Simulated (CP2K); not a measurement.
# I (Im-3m) in CP2K: notebook

Runs on I. Level: PBE. Tasks: single point.

Program: CP2K 2026.2. These are calculated values, not measurements. Logs are shortened: lines on timing, memory, paths and dates and some standing lists are left out, and cuts for length are marked.

## (1) The structure

It takes space group Im-3m (No. 229, cubic). Conventional cell: a = 4.179 Å, b = 4.179 Å, c = 4.179 Å, α = 90.00°, β = 90.00°, γ = 90.00°. I (site symmetry m-3m) is surrounded by 8 I at 3.62 Å.

The real solid is made of molecules; this cell is a model form.

## (2) Single point, PBE

Input file i_scf.inp:

```
&GLOBAL
  PROJECT i_scf
  RUN_TYPE ENERGY_FORCE
  PRINT_LEVEL LOW
&END GLOBAL
&FORCE_EVAL
  METHOD QS
  STRESS_TENSOR ANALYTICAL
  &DFT
    BASIS_SET_FILE_NAME BASIS_MOLOPT_UZH
    POTENTIAL_FILE_NAME POTENTIAL_UZH
    &MGRID
      CUTOFF 450
      REL_CUTOFF 60
      NGRIDS 4
    &END MGRID
    &QS
      METHOD GPW
      EPS_DEFAULT 1.0E-10
    &END QS
    &KPOINTS
      SCHEME MONKHORST-PACK 9 9 9
      GAMMA_CENTERED T
      SYMMETRY T
      SYMMETRY_BACKEND SPGLIB
    &END KPOINTS
    &SCF
      SCF_GUESS ATOMIC
      EPS_SCF 1.0E-6
      MAX_SCF 100
      ADDED_MOS 8
      CHOLESKY OFF
      EPS_EIGVAL 1.0E-7
      &DIAGONALIZATION ON
        ALGORITHM STANDARD
      &END DIAGONALIZATION
      &MIXING ON
        METHOD BROYDEN_MIXING
        ALPHA 0.4
        BETA 1.5
        NBUFFER 8
      &END MIXING
      &SMEAR ON
        METHOD GAUSSIAN
        SIGMA [eV] 0.05
      &END SMEAR
    &END SCF
    &XC
      &XC_FUNCTIONAL
        &GGA_X_PBE
        &END GGA_X_PBE
        &GGA_C_PBE
        &END GGA_C_PBE
      &END XC_FUNCTIONAL
    &END XC
    &PRINT
      &KPOINTS ON
      &END KPOINTS
      &MULLIKEN ON
      &END MULLIKEN
      &MO ON
        ENERGIES T
        OCCUPATION_NUMBERS T
        &EACH
          QS_SCF 0
        &END EACH
        ADD_LAST NUMERIC
      &END MO
    &END PRINT
  &END DFT
  &SUBSYS
    &CELL
      A 3.6189044222 0.0000000000 0.0000000000
      B -1.2063014741 3.4119358098 0.0000000000
      C -1.2063014741 -1.7059679049 2.9548230874
      PERIODIC XYZ
    &END CELL
    &COORD
      I   0.0000000000 0.0000000000 0.0000000000
    &END COORD
    &KIND I
      BASIS_SET TZVP-MOLOPT-PBE-GTH-q7
      POTENTIAL GTH-PBE-q7
    &END KIND
    &PRINT
      &ATOMIC_COORDINATES ON
      &END ATOMIC_COORDINATES
      &CELL ON
      &END CELL
      &SYMMETRY ON
      &END SYMMETRY
    &END PRINT
  &END SUBSYS
  &PRINT
    &FORCES ON
    &END FORCES
    &STRESS_TENSOR ON
    &END STRESS_TENSOR
  &END PRINT
&END FORCE_EVAL
```

Potentials or basis: POTENTIAL_UZH I GTH-PBE-q7; TZVP-MOLOPT-PBE-GTH basis.

Run with:

```bash
$ OMP_NUM_THREADS=1 cp2k.psmp -i i_scf.inp -o i_scf.out
```

i_scf.out:

```text

 CP2K| version string:                                       CP2K version 2026.2
 CP2K| Input file name                                                 i_scf.inp

 GLOBAL| Force Environment number                                              1
 GLOBAL| Basis set file name                                    BASIS_MOLOPT_UZH
 GLOBAL| Potential file name                                       POTENTIAL_UZH
 GLOBAL| MM Potential file name                                     MM_POTENTIAL
 GLOBAL| Coordinate file name                                      __STD_INPUT__
 GLOBAL| Method name                                                        CP2K
 GLOBAL| Project name                                                      i_scf
 GLOBAL| Run type                                                   ENERGY_FORCE
 GLOBAL| FFT library                                                       FFTW3
[... 6 lines left out ...]
 GLOBAL| Total number of message passing processes                             1
 GLOBAL| Number of threads for this process                                    1
 GLOBAL| CPU model name                                                  UNKNOWN

 CELL| Volume [angstrom^3]:                                            36.484588
 CELL| Vector a [angstrom]:       3.619     0.000     0.000   |a| =     3.618904
 CELL| Vector b [angstrom]:      -1.206     3.412     0.000   |b| =     3.618904
 CELL| Vector c [angstrom]:      -1.206    -1.706     2.955   |c| =     3.618904
 CELL| Angle (b,c), alpha [degree]:                                   109.471221
 CELL| Angle (a,c), beta  [degree]:                                   109.471221
 CELL| Angle (a,b), gamma [degree]:                                   109.471221
 CELL| Numerically orthorhombic:                                              NO
 CELL| Periodicity                                                           XYZ

 CELL_REF| Volume [angstrom^3]:                                        36.484588
 CELL_REF| Vector a [angstrom     3.619     0.000     0.000   |a| =     3.618904
 CELL_REF| Vector b [angstrom    -1.206     3.412     0.000   |b| =     3.618904
 CELL_REF| Vector c [angstrom    -1.206    -1.706     2.955   |c| =     3.618904
 CELL_REF| Angle (b,c), alpha [degree]:                               109.471221
 CELL_REF| Angle (a,c), beta  [degree]:                               109.471221
 CELL_REF| Angle (a,b), gamma [degree]:                               109.471221
 CELL_REF| Numerically orthorhombic:                                          NO
 CELL_REF| Periodicity                                                       XYZ
[... 9 lines left out ...]
 TOTAL NUMBERS AND MAXIMUM NUMBERS

  Total number of            - Atomic kinds:                                   1
                             - Atoms:                                          1
                             - Shell sets:                                     1
                             - Shells:                                         7
                             - Primitive Cartesian functions:                  4
                             - Cartesian basis functions:                     18
                             - Spherical basis functions:                     17

  Maximum angular momentum of- Orbital basis functions:                        2
                             - Local part of the GTH pseudopotential:          0
                             - Non-local part of the GTH pseudopotential:      4

 MODULE QUICKSTEP: ATOMIC COORDINATES IN ANGSTROM

   Atom Kind Element         X             Y             Z       Z(eff)     Mass
      1    1 I    53      0.000000      0.000000      0.000000   7.0000 126.9045

 Crystal Symmetry Information
       International Symbol:                                               Im-3m
       Point Group Symbol:                                                  m-3m
       Schoenflies Symbol:                                                  Oh^9
       Number of Symmetry Operations:                                         48

 SCF PARAMETERS         Density guess:                                    ATOMIC
[... 9 lines left out ...]
                        --------------------------------------------------------
                        level_shift [a.u.]:                             0.000000
                        added MOs                                         8    0
                        --------------------------------------------------------
                        Mixing method:                            BROYDEN_MIXING
                                                charge density mixing in g-space
                        --------------------------------------------------------
                        Smear method:                                   GAUSSIAN
                        Smearing width (sigma) [a.u.]:                  1.84E-03
[... 11 lines left out ...]
 BRILLOUIN| K-Point point group symmetrization                                ON
 BRILLOUIN| Symmetry backend                                             SPGLIB
 BRILLOUIN| Symmetry reduction method                                    SPGLIB
 BRILLOUIN| Wavefunction type                                            COMPLEX
 BRILLOUIN| List of Kpoints [2 Pi/Bohr]                                       35
 BRILLOUIN| Number           Weight            X              Y              Z
 BRILLOUIN|     1           0.01097       -0.44444       -0.44444       -0.44444
 BRILLOUIN|     2           0.03292       -0.44444       -0.44444       -0.33333
 BRILLOUIN|     3           0.03292       -0.44444       -0.44444       -0.22222
 BRILLOUIN|     4           0.03292       -0.44444       -0.44444       -0.11111
 BRILLOUIN|     5           0.00823       -0.44444       -0.44444        0.44444
 BRILLOUIN|     6           0.03292       -0.44444       -0.33333       -0.33333
[... 27 lines left out ...]
 BRILLOUIN|    34           0.01646       -0.11111        0.00000        0.00000
 BRILLOUIN|    35           0.00137        0.00000        0.00000        0.00000
 *******************************************************************************

 Extrapolation method: initial_guess

 Number of electrons:                                                          7
 Number of occupied orbitals:                                                  4
 Number of molecular orbitals:                                                12

 Number of orbital functions:                                                 17
 Number of independent orbital functions:                                     17

 SCF WAVEFUNCTION OPTIMIZATION

  Step     Update method      Time    Convergence         Total energy    Change
  ------------------------------------------------------------------------------
     1 NoMix/Diag. 0.40E+00    0.5     0.21016845       -11.4900130250 -1.15E+01
     2 Broy./Diag. 0.40E+00    0.5     0.00225237       -11.5352704531 -4.53E-02
     3 Broy./Diag. 0.40E+00    0.5     0.00778108       -11.4780855880  5.72E-02
     4 Broy./Diag. 0.40E+00    0.5     0.00053203       -11.4510772148  2.70E-02
     5 Broy./Diag. 0.40E+00    0.5     0.00024304       -11.4482402922  2.84E-03
     6 Broy./Diag. 0.40E+00    0.5     0.00006079       -11.4480433204  1.97E-04
     7 Broy./Diag. 0.40E+00    0.5     0.00000511       -11.4480260549  1.73E-05
     8 Broy./Diag. 0.40E+00    0.5     0.00000546       -11.4480480000 -2.19E-05
     9 Broy./Diag. 0.40E+00    0.5     0.00000015       -11.4480455084  2.49E-06

  *** SCF run converged in     9 steps ***

  Electronic density on regular grids:         -6.9999999999        0.0000000001
  Core density on regular grids:                6.9999999985       -0.0000000015
  Total charge density on r-space grids:       -0.0000000014
  Total charge density g-space grids:          -0.0000000014

  Overlap energy of the core charge distribution:               0.00000000000000
  Self energy of the core charge distribution:                -24.68328296174298
  Core Hamiltonian energy:                                      4.88682323649187
  Hartree energy:                                              10.57898495054140
  Exchange-correlation energy:                                 -2.23041963640400
  Smearing free energy correction:                             -0.00015109733840
  Fermi energy:                                                 0.11344216544358

  Total energy:                                               -11.44804550844225
  Total energy (extrapolated to sigma->0):                    -11.44796995977305

 MO| EIGENVALUES AND OCCUPATION NUMBERS FOR K POINT 1
 MO|
 MO|  Index      Eigenvalue [a.u.]        Eigenvalue [eV]             Occupation
 MO|      1              -0.294145              -8.004093               2.000000
 MO|      2               0.013607               0.370271               2.000000
 MO|      3               0.013607               0.370272               2.000000
 MO|      4               0.044644               1.214832               2.000000
 MO|      5               0.393962              10.720252               0.000000
 MO|      6               0.393962              10.720254               0.000000
 MO|      7               0.629845              17.138954               0.000000
 MO|      8               0.740348              20.145899               0.000000
 MO|      9               0.740348              20.145901               0.000000
 MO|     10               0.877542              23.879138               0.000000
 MO|     11               0.881729              23.993062               0.000000
 MO|     12               0.881729              23.993072               0.000000
 MO| Sum:                                                               8.000000
[... 229 lines left out ...]
 MO|      1              -0.320029              -8.708441               2.000000
 MO|      2              -0.014860              -0.404349               2.000000
 MO|      3               0.054129               1.472929               2.000000
 MO|      4               0.108011               2.939136               1.999971
 MO|      5               0.427492              11.632640               0.000000
 MO|      6               0.472903              12.868335               0.000000
 MO|      7               0.534867              14.554464               0.000000
 MO|      8               0.627086              17.063871               0.000000
 MO|      9               0.720610              19.608787               0.000000
 MO|     10               0.803872              21.874472               0.000000
 MO|     11               0.931335              25.342921               0.000000
 MO|     12               1.031482              28.068060               0.000000
 MO| Sum:                                                               7.999971
 MO| E(Fermi):            0.113442 a.u.          3.086918 eV

 [... the levels of further k-points ...]

 !-----------------------------------------------------------------------------!
                     Mulliken Population Analysis

 #  Atom  Element  Kind  Atomic population                           Net charge
       1     I        1          7.000000                              0.000000
 # Total charge                              7.000000                  0.000000

 !-----------------------------------------------------------------------------!

 ENERGY| Total FORCE_EVAL ( QS ) energy [hartree]            -11.448043245145064

 FORCES| Atomic forces [hartree/bohr]
 FORCES|   Atom     x               y               z               |f|
 FORCES|      1  9.15227952E-15  9.49030911E-15  2.21441960E-15   1.33691377E-14
 FORCES| Sum     9.15227952E-15  9.49030911E-15  2.21441960E-15
 FORCES| Total atomic force                                       1.33691377E-14

 STRESS| Analytical stress tensor [bar]
 STRESS|                        x                   y                   z
 STRESS|      x        5.35405321089E+03  -2.69489486242E-02  -5.52212616722E-03
 STRESS|      y       -2.69489486242E-02   5.35399624592E+03  -7.53594182924E-03
 STRESS|      z       -5.52212616722E-03  -7.53594182924E-03   5.35402896347E+03
 STRESS| 1/3 Trace                                             5.35402614009E+03
 STRESS| Determinant                                           1.53476349808E+11

 STRESS| Eigenvectors and eigenvalues of the analytical stress tensor [bar]
 STRESS|                        1                   2                   3
 STRESS| Eigenvalues   5.35398370738E+03   5.35403061253E+03   5.35406410037E+03
 STRESS|      x           0.367997149914     -0.008662217160      0.929786568869
 STRESS|      y           0.908881156273     -0.207698088109     -0.361658053924
 STRESS|      z           0.196247653305      0.978154624888     -0.068559378518
```

Run time: 5.4 s. Hardware: 1 thread of Arm Neoverse V1, shared host; peak memory 0.21 GiB.

Results:

| Property | Result |
| --- | --- |
| Free energy | -311.5171 eV |
| Pressure | 0.5 GPa |
| Band gap on the k mesh | none (metal or under the smearing width) |

Levels at points of the mesh, in eV from the Fermi level:
```csv
k point,band 1,band 2,band 3,band 4,band 5,band 6,band 7,band 8,band 9
"(0.00, 0.00, 0.00)",-13.21,0.79,0.79,0.79,6.99,11.20,11.20,11.20,14.94
```

Caveat: the basis of atomic orbitals isn't converged, which shifts pressures, moduli and gaps; an odd number of electrons without spin polarisation forces a metal; a magnetic or distorted state may lie lower.

## (3) Single point, PBE

Changes to i_scf.inp since step 2:

```diff
@@ -44,3 +44,3 @@
         METHOD GAUSSIAN
-        SIGMA [eV] 0.05
+        SIGMA [eV] 0.02
       &END SMEAR
@@ -78,2 +78,3 @@
     &COORD
+      SCALED
       I   0.0000000000 0.0000000000 0.0000000000
@@ -89,4 +90,2 @@
       &END CELL
-      &SYMMETRY ON
-      &END SYMMETRY
     &END PRINT
```

Potentials or basis: POTENTIAL_UZH I GTH-PBE-q7; TZVP-MOLOPT-PBE-GTH basis.

Run with:

```bash
$ OMP_NUM_THREADS=1 cp2k.psmp -i i_scf.inp -o i_scf.out
```

Run time: 5.4 s. Hardware: 1 thread of Arm Neoverse V1, shared host; peak memory 0.21 GiB.

It converged, with:

* Free energy: -311.5150 eV
* Pressure: 0.5 GPa
* Band gap on the k mesh: none (metal or under the smearing width)

Levels at points of the mesh, in eV from the Fermi level:
```
           k point  band 1  band 2  band 3  band 4  band 5  band 6  band 7  band 8  band 9
(0.00, 0.00, 0.00)  -13.20    0.79    0.79    0.79    6.99   11.21   11.21   11.21   14.94
```

Caveat: the basis of atomic orbitals isn't converged, which shifts pressures, moduli and gaps; an odd number of electrons without spin polarisation forces a metal; a magnetic or distorted state may lie lower.
